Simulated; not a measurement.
Starting structure of a cell relaxation (symmetry kept):

```yaml
crystal:
  lattice:
    - [3.61146, 0.00000, 0.00000]
    - [0.00000, 3.61146, 0.00000]
    - [0.00000, 0.00000, 6.17654]
  atoms:
    - { symbol: Ni, position: [0.00000, 0.00000, 0.00000] }
    - { symbol: Ni, position: [0.50000, 0.50000, 0.00000] }
    - { symbol: As, position: [0.00000, 0.50000, 0.25170] }
    - { symbol: As, position: [0.50000, 0.00000, 0.74830] }
    - { symbol: Rh, position: [0.00000, 0.50000, 0.63782] }
    - { symbol: Rh, position: [0.50000, 0.00000, 0.36218] }
```

Theory: DFT PBE+D3(BJ), scalar-relativistic, plane waves, PAW.

Cutoff 420 eV; k points 10×10×6 on the computed 6-atom cell (Γ-centred); Gaussian smearing, width 0.10 eV; no spin polarisation.

**Question.** What does it relax to?

**Answer.** The volume drops by 0.47 Å³/atom to 12.95 Å³/atom, and the energy falls by 10.3 meV/atom. Final structure:
```cif
data_structure
_symmetry_space_group_name_H-M 'P4/nmm:1'
_symmetry_Int_Tables_number 129
_cell_length_a 3.5615
_cell_length_b 3.5615
_cell_length_c 6.1279
_cell_angle_alpha 90.000
_cell_angle_beta 90.000
_cell_angle_gamma 90.000
_cell_volume 77.73
loop_
_atom_site_label
_atom_site_type_symbol
_atom_site_symmetry_multiplicity
_atom_site_Wyckoff_symbol
_atom_site_fract_x
_atom_site_fract_y
_atom_site_fract_z
_atom_site_occupancy
Ni1 Ni 2 a 0.00000 0.00000 0.00000 1
As1 As 2 c 0.00000 0.50000 0.25212 1
Rh1 Rh 2 c 0.00000 0.50000 0.63833 1
```

Cost: 1 run of about 2.4 core-minutes, on Arm Neoverse V2 (shared hosts).